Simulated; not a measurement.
**TiMo: how the settings move a single-point run**

Aim: see which settings change the result for TiMo, by how much, and at what cost.

Computed with an electronic-structure code (reference: DFT, PBE, PAW with the program's default frozen-core files, scalar-relativistic, unless a step's input says otherwise).

## (1) The structure to begin with

Symmetry: Cm, No. 8, monoclinic system. The conventional cell has a = 3.187 Å, b = 4.721 Å, c = 4.251 Å, α = 90.00°, β = 90.00°, γ = 90.00°. Around Ti (site symmetry m) lie 1 Mo at 1.86 Å. Around Mo (site symmetry m) lie 1 Ti at 1.86 Å.

Coordinates:

```xyz
2
Lattice="1.5936 -2.3604 0.0000 1.5936 2.3604 0.0000 0.0000 0.0000 4.2507" Properties=species:S:1:pos:R:3 pbc="T T T"
Ti    1.3545    0.0000    1.8066
Mo    0.2390    0.0000    0.3188
```

## (2) The reference run

input.yaml reads:

```yaml
crystal:
  lattice:
    - [1.593572, -2.3604228448, 0.0]
    - [1.593572, 2.3604228448, 0.0]
    - [0.0, 0.0, 4.2507215034]
  atoms:
    - { symbol: Ti, position: [0.425, 0.425, 0.425] }
    - { symbol: Mo, position: [0.075, 0.075, 0.075] }
kpoints:
  mp_grid: { grid: [11, 11, 7] }
scf:
  occupations: { method: fermi_dirac, width: 0.05 }
hamiltonian:
  xc: pbe
  pseudopotentials: { kind: paw }
output:
  forces: true
  stress: true
  eigenvalues: true
  efg: { contact_densities: true }
  populations: true
```

The run is started by

```sh
$ dft run input.yaml --threads 1 --pin off --max-ram 2048MiB --backend cpu --events-out ev --progress --plain --runs-dir out
```

Excerpt of the output:

```text
[...]
Basis set: ecut = 420 eV, 621 PW (Γ), exchange–correlation on 40×40×60 points (8 copies of the dense FFT grid, shifted against one another)
[...]
k-points: 234 of 847 (time reversal used)
[...]
SCF iter   1: F=—  HF=-7453.356008 eV  |F-HF|=—  |Δ(HF+E_count)|=         —  Δρ=2.29e-2  dr2=1.29e-1  ethr=1.77e-3  ⟨swp⟩=5.4  Hψ=17636  notcnv=0
preconditioner: auto → none  [metal: Δε(μ)=0.012 eV  Ē_g=4.797 eV  σ=0.050 eV  W_gap=0.06  n_scr=6 (ndim 8)  ℏωp=20.8 eV  f_vac=0.000  D(μ)=1.41/eV (n_scr^D=16)  sad-step TF]
SCF iter   2: F=—  HF=-7453.338388 eV  |F-HF|=—  |Δ(HF+E_count)|=   1.76e-2  Δρ=1.29e-2  dr2=5.04e-2  ethr=4.95e-4  ⟨swp⟩=2.0  Hψ=6692  notcnv=0
[...]
SCF iter   6: F=—  HF=-7453.328859 eV  |F-HF|=—  |Δ(HF+E_count)|=   6.08e-6  Δρ=4.60e-5  dr2=3.04e-7  ethr=3.66e-8  ⟨swp⟩=2.0  Hψ=5281  notcnv=0
SCF iter   7: F=-7453.328859 eV  HF=-7453.328859 eV  |F-HF|=4.27e-9  |Δ(HF+E_count)|=   3.31e-7  Δρ=1.14e-5  dr2=2.36e-8  ethr=3.85e-10  ⟨swp⟩=5.2  Hψ=17239  notcnv=0
[...]
SCF converged after 7 iterations
Free energy (F): -7453.328859 eV
[...]
E sigma→0 (E₀):  -7453.322688 eV
[...]
Fermi energy:    17.245810 eV
[...]
  P = ⅓ Tr σ = 34.9642 GPa (349.642 kbar)
[...]
```

It took 13 s on 1 thread of Arm Neoverse V2, shared host; peak memory 0.46 GiB.

## (3) Variant: lower_state_search standard

input.yaml, as its differences from that of step 2:

```diff
@@ -12,2 +12,3 @@
   occupations: { method: fermi_dirac, width: 0.05 }
+  lower_state_search: standard
 hamiltonian:
```

The run is started by

```sh
$ dft run input.yaml --threads 1 --pin off --max-ram 2048MiB --backend cpu --events-out ev --progress --plain --runs-dir out
```

The program printed:

```text
Mo: output.efg is read without spin–orbit coupling, which moves field gradients at and beside such atoms by some per cent and up to a factor of two; PAW files take it under magnetization.noncollinear and magnetization.spin_orbit
Engine: dft
Pseudopotentials: kind: paw
Pseudopotential: Ti, paw, valence charge 12, recommended cutoff 420 eV (normal)
Pseudopotential: Mo, paw, valence charge 14, recommended cutoff 420 eV (normal)
Functional definition: PBE
  parameter kappa = 0.804
  parameter beta = 0.06672455060314922
  exchange = pbe_x(kappa = kappa, mu = beta*pi^2/3)
  correlation = pbe_c(beta = beta)
Crystal: 2 atoms, lattice volume = 31.978 Å³
Basis set: ecut = 420 eV, 621 PW (Γ), exchange–correlation on 40×40×60 points (8 copies of the dense FFT grid, shifted against one another)
Bands: 17, of which v1, the nominal top of the filled ones, is band 13 counted from 1 (12 counted from 0)
Symmetry: 2 space group operations
Space group: Cm (ITA 8), of the structure as read, at distance tolerance 3.2e-5 Å
k-points: 234 of 847 (time reversal used)
Non-local potential: Ti, projectors of the file, l = 0: 3, l = 1: 2, l = 2: 3, l = 3: 1
Non-local potential: Mo, projectors of the file, l = 0: 3, l = 1: 2, l = 2: 2, l = 3: 1
PAW form: soft (Blöchl's): semilocal exchange-correlation on the pseudo side does not see the compensation charge
PAW one-centre angular grid: Ti, 590 points (default); XC on 64 Gauss nodes
PAW one-centre angular grid: Mo, 590 points (default); XC on 64 Gauss nodes
Initial density: superposition of atomic densities (neutral atoms: chi_scale 0, normalization atom), corrected by the library's trained network
Initial wavefunctions: pseudopotential atomic-orbital guess
Functional: x = pbe(κ = 0.804, μ = 0.2195149727645171), c = pbe(β = 0.06672455060314922)
SCF iter   1: F=—  HF=-7453.356008 eV  |F-HF|=—  |Δ(HF+E_count)|=         —  Δρ=2.29e-2  dr2=1.29e-1  ethr=1.77e-3  ⟨swp⟩=5.4  Hψ=17636  notcnv=0
preconditioner: auto → none  [metal: Δε(μ)=0.012 eV  Ē_g=4.797 eV  σ=0.050 eV  W_gap=0.06  n_scr=6 (ndim 8)  ℏωp=20.8 eV  f_vac=0.000  D(μ)=1.41/eV (n_scr^D=16)  sad-step TF]
SCF iter   2: F=—  HF=-7453.338388 eV  |F-HF|=—  |Δ(HF+E_count)|=   1.76e-2  Δρ=1.29e-2  dr2=5.04e-2  ethr=4.95e-4  ⟨swp⟩=2.0  Hψ=6692  notcnv=0
SCF iter   3: F=—  HF=-7453.329546 eV  |F-HF|=—  |Δ(HF+E_count)|=   8.84e-3  Δρ=2.18e-3  dr2=2.94e-3  ethr=1.94e-4  ⟨swp⟩=2.0  Hψ=6262  notcnv=0
SCF iter   4: F=—  HF=-7453.328857 eV  |F-HF|=—  |Δ(HF+E_count)|=   6.89e-4  Δρ=6.02e-4  dr2=1.22e-4  ethr=1.13e-5  ⟨swp⟩=2.2  Hψ=5551  notcnv=0
SCF iter   5: F=—  HF=-7453.328853 eV  |F-HF|=—  |Δ(HF+E_count)|=   4.49e-6  Δρ=1.71e-4  dr2=9.51e-6  ethr=4.68e-7  ⟨swp⟩=2.6  Hψ=6469  notcnv=0
SCF iter   6: F=—  HF=-7453.328859 eV  |F-HF|=—  |Δ(HF+E_count)|=   6.08e-6  Δρ=4.60e-5  dr2=3.04e-7  ethr=3.66e-8  ⟨swp⟩=2.0  Hψ=5281  notcnv=0
SCF iter   7: F=-7453.328859 eV  HF=-7453.328859 eV  |F-HF|=4.27e-9  |Δ(HF+E_count)|=   3.31e-7  Δρ=1.14e-5  dr2=2.36e-8  ethr=3.85e-10  ⟨swp⟩=5.2  Hψ=17239  notcnv=0
SCF 1 converged in 7 iterations: F = -7453.328859 eV  dr2 = 2.36e-8
SCF converged after 7 iterations
Free energy (F): -7453.328859 eV
Harris-Foulkes:  -7453.328859 eV  (|F-HF|=4.27e-9)
Internal energy: -7453.316516 eV  (E = F + TS)
E sigma→0 (E₀):  -7453.322688 eV
Entropy (-TS):   -0.012343 eV (-6.172 meV/atom)
Fermi energy:    17.245810 eV
--- Per-component energies (eV) ---
  E_band       = -212.454979
  E_kinetic    = 732.803878
  E_local      = -1982.390452  (includes V_loc(G=0)·N_el)
  E_nonlocal   = 158.957789
  E_hartree    = 778.674978
  E_xc         = -284.150430
  E_vxc        = -355.326607  (∫ρ·V_xc dr)
  E_paw        = -4254.911302  (= ΣΔE_a)
  E_vpaw       = -323.849570  (= ΣTr[D̂ρ^β])
  E_aug_tail   = 0.000167  (compensation charges beyond the density's cutoff)
  E_ewald      = -2602.301144
  E_smearing   = -0.012343  (= −TS)
  E_closure    = 0.000000  (closes the sum)
  Σ components = -7453.328859   (vs F -7453.328859, Δ=0.00e0)
--- Forces (eV/Å), atoms counted from 1 ---
  atom   1  Ti     2.97340581     0.00000000     7.99420914
  atom   2  Mo    -2.97331761    -0.00000000    -7.99429293
  max |Σ_I F_I| component: 8.82e-5 eV/Å
--- Stress (GPa, compression-positive) ---
       34.955094       0.000000      14.712985
        0.000000      17.331543       0.000000
       14.712974       0.000000      52.605994
  P = ⅓ Tr σ = 34.9642 GPa (349.642 kbar)
--- PAW observables at the nuclei: V_zz in 10²¹ V/m², potentials from the cell's mean, atoms counted from 1 ---
  atom   1  Ti V_zz =    +8.814900   η = 0.0643   by run symmetry: allowed
            electrostatic potential = -2536.926222 V   contact ρ = 56782.379165 e/Å³
  atom   2  Mo V_zz =   +17.792036   η = 0.3964   by run symmetry: allowed
            electrostatic potential = -6359.111623 V   contact ρ = 595248.387947 e/Å³
--- Band table (eV; the first three rows and the last of 234) ---
  k-point 0: bands = ["-43.5204", "-38.7405", "-19.2902", "-17.1544", "-16.9534", "-15.0261", "-14.7374", "-13.3686", "10.9138", "12.8638", "14.3065", "15.0875", "16.8343", "17.1412", "19.1933", "20.0170", "20.4398"]
  k-point 1: bands = ["-43.5193", "-38.7428", "-19.2755", "-17.1581", "-16.9530", "-15.0239", "-14.7378", "-13.3867", "11.0647", "12.8650", "14.3028", "15.0607", "16.8858", "17.0690", "19.2653", "19.4530", "20.4896"]
  k-point 2: bands = ["-43.5169", "-38.7482", "-19.2420", "-17.1666", "-16.9520", "-15.0190", "-14.7387", "-13.4274", "11.4378", "12.9050", "14.2940", "14.9173", "16.9260", "16.9778", "18.6143", "19.4030", "20.4397"]
  k-point 233: bands = ["-43.3544", "-38.6666", "-19.2684", "-17.9565", "-17.3284", "-15.1796", "-15.0956", "-13.4969", "12.9172", "14.0305", "14.0920", "16.3819", "16.6461", "18.3783", "19.7733", "21.8161", "21.9140"]
--- Löwdin populations: 2 sites ---
  site symbol       q [e]
     0     Ti     11.7210
     1     Mo     14.1446
  spilling = 0.005170 (of n_electrons = 26.000000)
```

Run time: 13 s. Hardware: 1 thread of Arm Neoverse V2, shared host; peak memory 0.46 GiB.

The changed input (search for lower states) leaves the energy the same to the digits printed.

## (4) All runs together

| run | ending | energy change | pressure (GPa) | gap (eV) | force (eV/Å) | cycles | time |
| --- | --- | --- | --- | --- | --- | --- | --- |
| reference | converged | 0 | 35.0 | 0.00 | 8.53 | 7 | 13 s |
| 1: lower_state_search standard | converged | 0.0 meV/atom | 35.0 | 0.00 | 8.53 | 7 | 13 s |

Residual by cycle in the longest SCF loop of each run; runs are numbered as in the table. The quantity is the density residual dr2, in eV.

| cycle | reference | run 1 |
| --- | --- | --- |
| 1 | 0.129 | 0.129 |
| 2 | 0.0504 | 0.0504 |
| 3 | 0.00294 | 0.00294 |
| 4 | 1.2e-4 | 1.2e-4 |
| 5 | 9.5e-6 | 9.5e-6 |
| 6 | 3.0e-7 | 3.0e-7 |
| 7 | 2.4e-8 | 2.4e-8 |

The changed input (search for lower states) leaves the energy the same to the digits printed. The structure is not at rest: the sound run finds 35 GPa, so these are no properties of the relaxed crystal. 
